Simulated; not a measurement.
This script for a calculation of the elastic constants of CaSb₂, space group P2_1/m with the DFT code, driven from Python holds a mistake.

The script, `casb2_elastic.py`:
```python
"""Elastic constants of CaSb2."""

from dataclasses import replace
import warnings

import dft as az
import numpy as np

warnings.simplefilter("ignore", az.DeckWarning)

structure = (
    az.Lattice.of((4.696732, 0.0, 0.0), (0.0, 4.270804, 0.0), (-2.029298, 0.0, 8.769303))
    .atom("Ca", (0.409288, 0.25, 0.287782))
    .atom("Ca", (0.590712, 0.75, 0.712218))
    .atom("Sb", (0.800392, 0.25, 0.019473))
    .atom("Sb", (0.199608, 0.75, 0.980527))
    .atom("Sb", (0.04999, 0.25, 0.616972))
    .atom("Sb", (0.95001, 0.75, 0.383028))
)

base = (
    structure.calculation()
    .functional("LDA")
    .occupations("fixed")
    .kpoints(6, 6, 4)
)
# relax, then strain
rest = base.relax(cell=True).run(threads=1).lattice
relaxed = az.Crystal(lattice=az.Lattice.of(rest.cell_ang))
for site in rest.sites:
    relaxed = relaxed.atom(site.symbol, site.position_frac)
base = replace(base, crystal=relaxed)
print("relaxed volume {:.3f} A^3".format(abs(np.linalg.det(rest.cell_ang))))
outcome = base.elastic("clamped-ion").run(threads=1)
elastic = outcome.elastic

print(np.array2string(np.round(elastic.c_gpa, 1) + 0.0, suppress_small=True))
print("Voigt stress of the unstrained cell (GPa, tension positive):", np.round(elastic.sigma0_gpa, 3) + 0.0)
print("smallest eigenvalue of C:", round(elastic.stability.min_eigenvalue_gpa, 1), "GPa; tensor positive definite:", elastic.stability.min_eigenvalue_gpa > 0)
# averaged moduli need a positive definite tensor
if elastic.stability.min_eigenvalue_gpa > 0:
    for name, value in elastic.moduli.to_plain().items():
        print(f"{name:14s} {value:9.3f}")
```

Output of `python casb2_elastic.py`:
```text
RunWarning: iter 1: σ=0 fill of 40 bands saw a band overlap (occupied 9.5307 eV > unoccupied 9.1112 eV) — on an unconverged iterate often a transient of an unconverged empty band; one that stands at the close is told there (band_overlap_at_count); if the run fails to converge, the spectrum is likely genuinely metallic at σ=0 — use a smearing of finite width or the tetrahedron method (which not every kind of run takes: see the entry of scf.occupations.method in the input reference), with at least one empty band (raise scf.n_extra_bands, or leave it out; where the count is already the smallest k-point's plane-wave count, raise basis.ecutwfc first)
RunWarning: the bands overlap at the fill by count (40 filled at each k-point of a channel): the highest filled level, 10.905929 eV at k-index 2, stands 0.7157 eV over the lowest empty one, 10.190196 eV at k-index 11, so that a fill of the lowest levels lies lower and no gap is reported. A metal, or a carrier in a host's bands, wants a smearing of finite width or the tetrahedron method (`scf.occupations.method`). A defect's level that its images broaden is meant whole, and this fill is then the right one; a shifted mesh or single k-points narrow the overlap
relaxed volume 158.925 A^3
Traceback (most recent call last):
  File "casb2_elastic.py", line 34, in <module>
    outcome = base.elastic("clamped-ion").run(threads=1)
  ...
dft.NonConvergedError: elastic constants: the member of strain η1, δ = -4.0e-3 was refused. The lowest bands are filled with no smearing (scf.occupations.method: fixed, or a scf.occupations.width too small to smear), and the least direct gap between the highest filled and the lowest empty band is narrow for the strain: 2.299e-2 eV in the unstrained reference solve (k-index 28) and 1.593e-2 eV here (k-index 28), together less than 15 eV times the strain. Bands that move against each other that fast can have crossed between the two solves and moved apart again, which the two gaps do not show; the elastic constants would then depend on elastic.amplitude. Either make elastic.amplitude more than 3 times smaller, tighten scf.convergence.dr2_threshold (unset: the batch's own, tighter default), and check that a still smaller elastic.amplitude gives the same result; or set scf.occupations.method: fermi_dirac with scf.occupations.width left out (that changes the method: the result is a smeared one, and can differ much where the gap is narrow; this check is not made under a smearing, and the result can still depend on the amplitude or on the k-point mesh: how to check it, for each kind of [...]
The last result that the run could keep is in <dir> where next_state_free_energy_ev on a file's second line is a number, the run has left its state, where lower_state_in_no_save there is true it has gone on to a lower one that no save has, where lower_state_not_kept there is true it has shown a lower one that it does not keep, where withdrawn there is true it has taken that telling back, where relaxation_convergence_pending there is true the relaxation had not been seen to end on it, where checkpoint_pending there is true a resume need not go on from it, and where ended_on there is non_converged, with further_exchange_loops ahead (goes_on_to, as later_telling there has it, where it stands), the run gives no result, that one neither; one whose goes_on_to is unconverged_end is of a structure not shown to be relaxed.
```
(Warnings from the package without file and line, shortened, repeats left out; library frames cut from the traceback.)

What is wrong, and how is it mended?

The fault: fixed occupations, though the bands overlap at this level of theory. The correction:

`casb2_elastic.py`:
```python
"""Elastic constants of CaSb2."""

from dataclasses import replace
import warnings

import dft as az
import numpy as np

warnings.simplefilter("ignore", az.DeckWarning)

structure = (
    az.Lattice.of((4.696732, 0.0, 0.0), (0.0, 4.270804, 0.0), (-2.029298, 0.0, 8.769303))
    .atom("Ca", (0.409288, 0.25, 0.287782))
    .atom("Ca", (0.590712, 0.75, 0.712218))
    .atom("Sb", (0.800392, 0.25, 0.019473))
    .atom("Sb", (0.199608, 0.75, 0.980527))
    .atom("Sb", (0.04999, 0.25, 0.616972))
    .atom("Sb", (0.95001, 0.75, 0.383028))
)

base = (
    structure.calculation()
    .functional("LDA")
    .occupations("fermi_dirac", width=0.05)
    .kpoints(6, 6, 4)
)
# relax, then strain
rest = base.relax(cell=True).run(threads=1).lattice
relaxed = az.Crystal(lattice=az.Lattice.of(rest.cell_ang))
for site in rest.sites:
    relaxed = relaxed.atom(site.symbol, site.position_frac)
base = replace(base, crystal=relaxed)
print("relaxed volume {:.3f} A^3".format(abs(np.linalg.det(rest.cell_ang))))
outcome = base.elastic("clamped-ion").run(threads=1)
elastic = outcome.elastic

print(np.array2string(np.round(elastic.c_gpa, 1) + 0.0, suppress_small=True))
print("Voigt stress of the unstrained cell (GPa, tension positive):", np.round(elastic.sigma0_gpa, 3) + 0.0)
print("smallest eigenvalue of C:", round(elastic.stability.min_eigenvalue_gpa, 1), "GPa; tensor positive definite:", elastic.stability.min_eigenvalue_gpa > 0)
# averaged moduli need a positive definite tensor
if elastic.stability.min_eigenvalue_gpa > 0:
    for name, value in elastic.moduli.to_plain().items():
        print(f"{name:14s} {value:9.3f}")
```

The mended script runs so:

```console
$ python casb2_elastic.py
relaxed volume 157.232 A^3
[[90.4 57.3 21.8  0.   0.   0. ]
 [57.3 90.3 36.   0.   0.2  0. ]
 [21.8 36.  92.6  0.  -0.2  0. ]
 [ 0.   0.   0.  42.2  0.   0.2]
 [ 0.   0.2 -0.2  0.  25.3  0. ]
 [ 0.   0.   0.   0.2  0.  54.2]]
Voigt stress of the unstrained cell (GPa, tension positive): [ 0.029 -0.008 -0.006  0.     0.004  0.   ]
smallest eigenvalue of C: 25.2 GPa; tensor positive definite: True
k_voigt_gpa       55.952
k_reuss_gpa       54.718
k_hill_gpa        55.335
g_voigt_gpa       34.871
g_reuss_gpa       28.794
g_hill_gpa        31.833
youngs_gpa        80.132
poisson            0.259
```

Caveats:
- A positive definite tensor excludes instabilities under uniform strain alone; phonons elsewhere in the zone can still be imaginary.
- The cell relaxed to the group Cmcm; tensors and edges are in the axes of the typed cell.
- These are clamped-ion constants: where atoms have free coordinates under strain, the relaxed-ion ones can be far smaller or negative, so this tensor doesn't settle whether the crystal is stable.
- The structure comes from a database of computed cells and needn't be a stable or known phase.
- The constants belong to the cell that was strained; where it wasn't relaxed first it may be under stress.
- Run time: 16 min on 1 thread of Arm Neoverse V1, with other jobs on the host, peak memory 0.85 GiB.

(A comment or docstring line of the script was reworded after the run, the code is as it ran.)
